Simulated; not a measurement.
# Defects on Te sites of CdTe

Host: CdTe (zinc blende type, F-43m), a cell from the COD. Each run holds one defect in a supercell and relaxes the ions at the host's lattice; DFT with the program (plane waves and PAW, scalar-relativistic, PBE). Charged cells have a uniform background.

| defect | cell charge | atoms in the cell | neighbours in the host (Å) | after relaxing (Å) | change (%) | gap on the mesh (eV) |
| --- | --- | --- | --- | --- | --- | --- |
| O for Te | 0 | 54 | 4 Cd at 2.72 | 2.22 | -18.5 | 0.2 |
| P for Te | -1 | 54 | 4 Cd at 2.72 | 2.42 | -11.0 | 1.0 |
| S for Te | 0 | 54 | 4 Cd at 2.72 | 2.50 | -8.2 | 0.9 |
| Cl for Te | +1 | 54 | 4 Cd at 2.72 | 2.71 | -0.5 | 0.8 |
| Se for Te | 0 | 54 | 4 Cd at 2.72 | ? | ? | ? |
| Br for Te | +1 | 54 | 4 Cd at 2.72 | 2.79 | +2.6 | 0.9 |
| Sb for Te | -1 | 54 | 4 Cd at 2.72 | 2.63 | -3.2 | 0.9 |
| I for Te | +1 | 54 | 4 Cd at 2.72 | 2.90 | +6.7 | 1.0 |

Question: Estimate the withheld values for Se for Te.

Answer: after relaxing (Å): 2.58; change (%): -5.0; gap on the mesh (eV): 1.0. The neighbours move outwards for Br for Te (+1) and I for Te (+1). They move inwards for O for Te, P for Te (-1), S for Te, Se for Te and Sb for Te (-1). The widest shell is that of I for Te (+1) (+6.7 %), the tightest that of O for Te (-18.5 %). Over the substituted atoms the rank correlation of the mean distance with the covalent radius of the new atom is 0.63; the charge of the cells differs too.

A straight line through the other 7 rows, mean distance = 1.757 + 0.753 × covalent radius (rms miss 0.13 Å), gives 2.66 Å for covalent radius = 1.20, inside the range of the rows; the run gives 2.58 Å, no farther from the line than the rows themselves.

The perfect cells hold 54 atoms, so the defects feel their images. The calculated pressure of the neutral cells reaches 8 GPa. The atoms started on their sites, so minima off the site may be missed. Runs in which the defect rebuilt its surroundings (a neighbour moved by more than 0.75 Å, or the shell split) are left out, so the table shows the tamer cases.

Time and hardware: 8 timed runs behind this (inputs of 54 atoms) took 90 s to 12 min of wall time each (median 2.7 min), on 4 threads of various AMD EPYC, Arm Neoverse and Intel Xeon processors. Launch command: `dft run input.yaml --threads 4 --pin off --max-ram 8192MiB --backend cpu --events-out ev --progress --plain --runs-dir out`. The machines were shared, so the times are rough. The program was a development build.
